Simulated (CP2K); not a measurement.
Crystal: SrNbO3.

```
CELL_PARAMETERS angstrom
4.06969 0.00000 0.00000
0.00000 4.06969 0.00000
0.00000 0.00000 4.06969
ATOMIC_POSITIONS crystal
Nb 0.00000 0.00000 0.00000
Sr 0.50000 0.50000 0.50000
O 0.50000 0.00000 0.00000
O 0.00000 0.00000 0.50000
O 0.00000 0.50000 0.00000
```

The cell comes from a database or a generator and needn't be the stable form of this composition.

Base run:

```yaml
Program: CP2K 2026.2
Functional: PBEsol
Potentials_or_basis: GTH_POTENTIALS Nb GTH-PBE-q13, Sr GTH-PBE-q10, O GTH-PBE-q6; DZVP-MOLOPT-SR-GTH basis
Density_cutoff: 8163 eV
k_mesh: 7 × 7 × 7
Occupations: fermi-dirac, width 0.05 eV
Spin: no spin polarisation
```

Its results: band gap on the k mesh none (metal or under the smearing width); pressure -5.4 GPa.

Problem. The run is repeated on the same cell with these changes: functional from PBEsol to r2SCAN; density cutoff from 8163 eV to 12245 eV; cutoff of the grids from 600 Ry to 900 Ry. What comes out?

Solution. Band gap on the k mesh none (metal or under the smearing width); pressure -3.8 GPa.

Caveats: the potentials were made for another functional, which shifts forces and pressure; the basis of atomic orbitals isn't converged, which shifts pressures, moduli and gaps; an odd number of electrons without spin polarisation forces a metal; a magnetic or distorted state may lie lower.

Wall times with 5 atoms in the input: PBEsol band structure, 19 s; r2SCAN band structure, 49 s. They ran on 4 MPI ranks of Arm Neoverse V2. Launch command: `OMP_NUM_THREADS=1 mpirun -n 4 cp2k.psmp -i srnbo3_bands.inp -o srnbo3_bands.out`. The times give a sense of scale, and aren't a controlled comparison. The hosts were shared, so the times are rough.
